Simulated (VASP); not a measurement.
# Ga2S3 (Cc) in VASP: notebook

Aim: see how the results for Ga2S3 move with the level of theory and the settings. Levels: PBEsol, PBE. Tasks: relaxation of cell and atoms.

Everything below comes from runs of VASP 6.6.1. Logs are shortened: lines on timing, memory, paths and dates and some standing lists are left out, and cuts for length are marked.

**1. The crystal as given**

It takes space group Cc (No. 9, monoclinic). Conventional cell: a = 11.110 Å, b = 6.384 Å, c = 7.001 Å, α = 90.00°, β = 121.04°, γ = 90.00°. Ga (site symmetry 1) is surrounded by 4 S at 2.20 to 2.33 Å. Ga (site symmetry 1) has 4 S at 2.20 to 2.33 Å as nearest neighbours. S (site symmetry 1) has 2 Ga at 2.20 Å as nearest neighbours. S (site symmetry 1) is surrounded by 3 Ga at 2.31 to 2.33 Å. S (site symmetry 1) is surrounded by 3 Ga at 2.31 to 2.33 Å.

**2. Relaxation of cell and atoms, PBEsol**

File INCAR:

```
PREC = Accurate
ENCUT = 600
EDIFF = 1E-7
ISMEAR = 0
SIGMA = 0.03
LREAL = F
LASPH = T
NELM = 80
ALGO = Normal
ISIF = 3
LWAVE = F
LCHARG = F
GGA = PS
IBRION = 2
NSW = 90
EDIFFG = -0.005
KPAR = 4
```

File KPOINTS:

```
regular mesh
0
Gamma
  6 6 6
```

File POSCAR:

```
Ga2S3                                   
1.0
    5.5550215900     -3.1920269489      0.0115856306
    5.5550215900      3.1920269489      0.0115856306
   -3.6223563638      0.0000000000      5.9914075858
  Ga              S             
     4     6
Direct
     0.6385602744747719    0.4438821126578730    0.1248969937199812
     0.4438821126578730    0.6385602744747719    0.6248969937199811
     0.2675400353346400    0.1329895288916077    0.1155429116429566
     0.1329895288916077    0.2675400353346400    0.6155429116429567
     0.9087340830443671    0.0794227862268174    0.9810001046431777
     0.0794227862268174    0.9087340830443671    0.4810001046431775
     0.4346822881323270    0.2420365166143102    0.5016690669951747
     0.2420365166143102    0.4346822881323270    0.0016690669951748
     0.5925081211277723    0.7582242534955178    0.0097009229987107
     0.7582242534955178    0.5925081211277723    0.5097009229987106
```

Potentials or basis: VASP PAW PBE potentials, release 64 (Ga_d, S).

Launch:

```sh
> cat potpaw_PBE.64/Ga_d/POTCAR potpaw_PBE.64/S/POTCAR > POTCAR
> mpirun -np 4 vasp_std > vasp.out
```

OUTCAR:

```text
PREC = Accurate
   ENCUT = 600
   EDIFF = 1E-7
   ISMEAR = 0
   LREAL = F
   LASPH = T
   NELM = 80
   ISIF = 3
   GGA = PS
   IBRION = 2
   NSW = 90
   EDIFFG = -0.005

 ion  position               nearest neighbor table
   1  0.639  0.444  0.125-   5 2.20   8 2.31  10 2.31   9 2.33
   2  0.444  0.639  0.625-   6 2.20   7 2.31   9 2.31  10 2.33
   3  0.268  0.133  0.116-   5 2.20   8 2.31   9 2.32   7 2.33
   4  0.133  0.268  0.616-   6 2.20   7 2.31  10 2.32   8 2.33
   5  0.909  0.079  0.981-   1 2.20   3 2.20
   6  0.079  0.909  0.481-   2 2.20   4 2.20
   7  0.435  0.242  0.502-   4 2.31   2 2.31   3 2.33
   8  0.242  0.435  0.002-   3 2.31   1 2.31   4 2.33
   9  0.593  0.758  0.010-   2 2.31   3 2.32   1 2.33
  10  0.758  0.593  0.510-   1 2.31   4 2.32   2 2.33

  LATTYP: Found a base centered monoclinic cell.
 ALAT       =    11.1100673431
 B/A-ratio  =     0.5746188300
 C/A-ratio  =     0.6301776689
 COS(beta)  =    -0.5155962928

  Lattice vectors:

 A1 = (   5.5550215900,  -3.1920269489,   0.0115856306)
 A2 = (   5.5550215900,   3.1920269489,   0.0115856306)
 A3 = (  -3.6223563638,   0.0000000000,   5.9914075858)

Analysis of symmetry for initial positions (statically):
=====================================================================
 Subroutine PRICEL returns:
 Original cell was already a primitive cell.

 Routine SETGRP: Setting up the symmetry group for a
 base centered monoclinic supercell.

 Subroutine GETGRP returns: Found  2 space group operations
 (whereof  1 operations were pure point group operations)
 out of a pool of  4 trial point group operations.

The static configuration has the point symmetry C_1 .
 The point group associated with its full space group is C_1h.

Analysis of symmetry for dynamics (positions and initial velocities):
=====================================================================
 Subroutine PRICEL returns:
 Original cell was already a primitive cell.

 Routine SETGRP: Setting up the symmetry group for a
 base centered monoclinic supercell.

 Subroutine GETGRP returns: Found  2 space group operations
 (whereof  1 operations were pure point group operations)
 out of a pool of  4 trial point group operations.

The dynamic configuration has the point symmetry C_1 .
 The point group associated with its full space group is C_1h.

 Subroutine INISYM returns: Found  2 space group operations
 (whereof  1 operations are pure point group operations),
 and found     1 'primitive' translations

----------------------------------------------------------------------------------------

                                     Primitive cell

  volume of cell :     212.7445

  direct lattice vectors                    reciprocal lattice vectors
     5.555021590 -3.192026949  0.011585631     0.089895298 -0.156640282  0.054349967
     5.555021590  3.192026949  0.011585631     0.089895298  0.156640282  0.054349967
    -3.622356364  0.000000000  5.991407586    -0.000347662  0.000000000  0.166695493

  length of vectors
     6.406827228  6.406827228  7.001316339     0.188603450  0.188603450  0.166695856

  position of ions in fractional coordinates (direct lattice)
     0.638560274  0.443882113  0.124896994
     0.443882113  0.638560274  0.624896994
     0.267540035  0.132989529  0.115542912
     0.132989529  0.267540035  0.615542912
     0.908734083  0.079422786  0.981000105
     0.079422786  0.908734083  0.481000105
     0.434682288  0.242036517  0.501669067
     0.242036517  0.434682288  0.001669067
     0.592508121  0.758224253  0.009700923
     0.758224253  0.592508121  0.509700923

  ion indices of the primitive-cell ions
   primitive index   ion index
                 1           1
                 2           2
                 3           3
                 4           4
                 5           5
                 6           6
                 7           7
                 8           8
                 9           9
                10          10

----------------------------------------------------------------------------------------

 KPOINTS: regular mesh

Automatic generation of k-mesh.
 Grid dimensions read from file:
 generate k-points for:    6    6    6

 Generating k-lattice:

  Cartesian coordinates                     Fractional coordinates (reciprocal lattice)
     0.014982550 -0.026106714  0.009058328     0.166666667  0.000000000 -0.000000000
     0.014982550  0.026106714  0.009058328     0.000000000  0.166666667 -0.000000000
    -0.000057944  0.000000000  0.027782582     0.000000000  0.000000000  0.166666667

  Length of vectors
     0.031433908  0.031433908  0.027782643

  Shift w.r.t. Gamma in fractional coordinates (k-lattice)
     0.000000000  0.000000000  0.000000000

 Subroutine IBZKPT returns following result:
 ===========================================

 Found     68 irreducible k-points:

 Following reciprocal coordinates:
            Coordinates               Weight
  0.000000  0.000000  0.000000      1.000000
  0.166667 -0.000000  0.000000      4.000000
  0.333333 -0.000000  0.000000      4.000000
  0.500000 -0.000000  0.000000      2.000000
  0.166667  0.166667  0.000000      2.000000
  0.333333  0.166667  0.000000      4.000000
[... 16 lines left out ...]
 -0.333333  0.166667  0.166667      4.000000
 -0.166667  0.166667  0.166667      4.000000
 [... further k-points ...]
   k-points           NKPTS =     68   k-points in BZ     NKDIM =     68   number of bands    NBANDS=     52
   number of dos      NEDOS =    301   number of ions     NIONS =     10
   total plane-waves  NPLWV = 163296
   dimension x,y,z NGX =    54 NGY =   54 NGZ =   56
   dimension x,y,z NGXF=   108 NGYF=  108 NGZF=  112
   ions per type =               4   6
   NGX,Y,Z   is equivalent  to a cutoff of  14.01, 14.01, 13.30 a.u.
   NGXF,Y,Z  is equivalent  to a cutoff of  28.02, 28.02, 26.59 a.u.
 SYSTEM =  unknown system
   PREC   = accura    normal or accurate (medium, high low for compatibility)
   ISTART =      0    job   : 0-new  1-cont  2-samecut
   ICHARG =      2    charge: 1-file 2-atom 10-const
   ISPIN  =      1    spin polarized calculation?
   LNONCOLLINEAR =      F non collinear calculations
   LSORBIT =      F    spin-orbit coupling
   LASPH  =      T    aspherical Exc in radial PAW
   ENCUT  =  600.0 eV  44.10 Ry    6.64 a.u.  12.80 12.80 13.98*2*pi/ulx,y,z
   NELM   =     80;   NELMIN=  2; NELMDL= -5     # of ELM steps
   EDIFF  = 0.1E-06   stopping-criterion for ELM
   LREAL  =      F    real-space projection
   EDIFFG = -.5E-02   stopping-criterion for IOM
   NSW    =     90    number of steps for IOM
   IBRION =      2    ionic relax: 0-MD 1-quasi-New 2-CG
   NFREE  =      1    steps in history (QN), initial steepest desc. (CG)
   ISIF   =      3    stress and relaxation
   ISYM   =      2    0-nonsym 1-usesym 2-fastsym
   POTIM  = 0.5000    time-step for ionic-motion
   TEBEG  =    0.0;   TEEND  =   0.0 temperature during run
   PSTRESS=    0.0 pullay stress
   NELECT =      88.0000    total number of electrons
   NUPDOWN=      -1.0000    fix difference up-down
   EMIN   =  10.00;   EMAX   =-10.00  energy-range for DOS
   EFERMI =   0.00;   METHOD = LEGACY
   ISMEAR =     0;   SIGMA  =   0.03  broadening in eV -4-tet -1-fermi 0-gaus
   EFERMI_NEDOS =   21; number of points for ismear=-14 and -15
   IALGO  =     38    algorithm
   IMIX   =      4    mixing-type and parameters
     AMIX     =   0.40;   BMIX     =  1.00
     AMIX_MAG =   1.60;   BMIX_MAG =  1.00
  volume/ion in A,a.u.               =      21.27       143.57
  Fermi-wavevector in a.u.,A,eV,Ry     =   1.219784  2.305057 20.243739  1.487873
  Thomas-Fermi vector in A             =   2.355024
   LORBIT       =      0    0 simple, 1 ext, 2 COOP (PROOUT), +10 PAW based schemes
   GGA     = PS    functional components
   LHFCALC =     F    Hartree Fock is set to
   AEXX    =    0.0000 exact exchange contribution
   IVDW    =     0    specifies the selected vdW correction
   LEPSILON=     F    determine dielectric tensor
   LRPA    =     F    only Hartree local field effects (RPA)
 conjugate gradient relaxation of ions
 non-spin polarized calculation
 Gauss-broadening in eV      SIGMA  =   0.03
  energy-cutoff  :      600.00
  volume of cell :      212.74
 maximum number of plane-waves:      7130
 NGX is ok and might be reduce to    54
   NGX = 25   NGY = 25   NGZ = 27

--------------------------------------- Ionic step        1  -------------------------------------------

 number of electron      88.0000017 magnetization

 Free energy of the ion-electron system (eV)
  ---------------------------------------------------
  ext. energy  EPLUGINS =         0.00000000
  ---------------------------------------------------
  free energy    TOTEN  =       -46.49630578 eV

  energy without entropy =      -46.49630578  energy(sigma->0) =      -46.49630578

------------------------ aborting loop because EDIFF is reached ----------------------------------------

  FORCE on cell =-STRESS in cart. coord.  units (eV):
  Direction    XX          YY          ZZ          XY          YZ          ZX
  --------------------------------------------------------------------------------------
  -------------------------------------------------------------------------------------
  Total        0.0190096      0.0424507      0.0075680      0.0000000      0.0000000      0.0143018
  in kB        0.1431611      0.3196956      0.0569949      0.0000000      0.0000000      0.1077066
  external PRESSURE =       0.1732839 kB  Pullay stress =       0.0000000 kB
[... 113 lines left out ...]
  FREE ENERGIE OF THE ION-ELECTRON SYSTEM (eV)
  ---------------------------------------------------
  free  energy   TOTEN  =       -46.4963239466 eV

  energy  without entropy=      -46.4963239466  energy(sigma->0) =      -46.49632395

[... ionic steps 4 to 9 ...]

--------------------------------------- Ionic step       10  -------------------------------------------

 number of electron      88.0000018 magnetization

------------------------ aborting loop because EDIFF is reached ----------------------------------------

  FORCE on cell =-STRESS in cart. coord.  units (eV):
  Direction    XX          YY          ZZ          XY          YZ          ZX
  --------------------------------------------------------------------------------------
  -------------------------------------------------------------------------------------
  Total       -0.0213207     -0.0285838     -0.0570816      0.0000000      0.0000000      0.0010542
  in kB       -0.1604382     -0.2150927     -0.4295385      0.0000000      0.0000000      0.0079332
  external PRESSURE =      -0.2683564 kB  Pullay stress =       0.0000000 kB
[... 73 lines left out ...]
  energy  without entropy=      -46.4963704568  energy(sigma->0) =      -46.49637046

--------------------------------------- Ionic step       12  -------------------------------------------

 number of electron      88.0000018 magnetization

 Free energy of the ion-electron system (eV)
  ---------------------------------------------------
  ext. energy  EPLUGINS =         0.00000000
  ---------------------------------------------------
  free energy    TOTEN  =       -46.49638207 eV

  energy without entropy =      -46.49638207  energy(sigma->0) =      -46.49638207

 E-fermi :   3.7236     XC(G=0):  -9.6794

 val. band max:        3.5513720356   @ k =   0.0000   0.0000   0.0000
 cond. band min:       5.3430401796   @ k =   0.0000   0.0000   0.0000
 fundamental gap:      1.7916681441
 Fermi energy:         3.7236003636

 k-point     1 :       0.0000    0.0000    0.0000
  band No.  band energies     occupation
      1     -11.4528      2.00000
      2     -11.4229      2.00000
      3     -11.4209      2.00000
      4     -11.3790      2.00000
      5     -11.3281      2.00000
      6     -11.1687      2.00000
[... 1309 lines left out ...]
     51       8.2618      0.00000
     52       8.4545      0.00000

 [... further k-points ...]

------------------------ aborting loop because EDIFF is reached ----------------------------------------

  FORCE on cell =-STRESS in cart. coord.  units (eV):
  Direction    XX          YY          ZZ          XY          YZ          ZX
  --------------------------------------------------------------------------------------
  -------------------------------------------------------------------------------------
  Total        0.0023497      0.0031244     -0.0172939      0.0000000      0.0000000      0.0009438
  in kB        0.0176833      0.0235136     -0.1301515      0.0000000      0.0000000      0.0071028
  external PRESSURE =      -0.0296515 kB  Pullay stress =       0.0000000 kB
[... 25 lines left out ...]
  FREE ENERGIE OF THE ION-ELECTRON SYSTEM (eV)
  ---------------------------------------------------
  free  energy   TOTEN  =       -46.4963820664 eV

  energy  without entropy=      -46.4963820664  energy(sigma->0) =      -46.49638207

 reached required accuracy - stopping structural energy minimisation
```

It took 21 min on 4 MPI ranks of Intel Xeon 6975P-C (Granite Rapids), shared host; peak memory 0.89 GiB.

What came out:

```yaml
Free_energy: -46.4964 eV
Relaxed_volume: 21.29 Å³/atom
Relaxed_cell: a = 6.408 Å, b = 6.408 Å, c = 7.001 Å, α = 116.52°, β = 116.52°, γ = 59.77°
Space_group_after_relaxing_to_0.05_Å: Cc (No. 9)
Energy_gained_by_relaxing: 0.0 meV/atom
Ionic_steps: 12
Pressure_after_relaxing: 0.0 GPa
Largest_force_after_relaxing: 0.004 eV/Å
Band_gap_on_the_k_mesh: 1.79 eV, direct
```

Forces on the atoms (eV/Å):
```
Ga   0.000 -0.001  0.002
Ga   0.000  0.001  0.002
Ga   0.002  0.002  0.000
Ga   0.002 -0.002  0.000
S    0.000  0.001 -0.004
S    0.000 -0.001 -0.004
S   -0.001  0.000  0.001
S   -0.001  0.000  0.001
S   -0.001  0.003  0.001
S   -0.001 -0.003  0.001
```

Final structure:
```
Ga S
1.0
     5.55570   -3.19289    0.01366
     5.55570    3.19289    0.01366
    -3.62056    0.00000    5.99180
Ga S
4 6
Cartesian
  5.5612 -0.6194 0.7625
  3.7509 0.6194 3.7584
  1.8061 -0.4291 0.6998
  -0.0042 0.4291 3.6957
  1.9405 -2.6451 5.8905
  3.7507 2.6451 2.8946
  1.9426 -0.6161 3.0156
  3.7529 0.6161 0.0197
  7.4687 0.5301 0.0757
  5.6584 -0.5301 3.0716
```

Caveat: the PAW data sets were made with another functional, which shifts forces and pressure a little. A k mesh can miss the band edges.

[end of part 1 of 2]
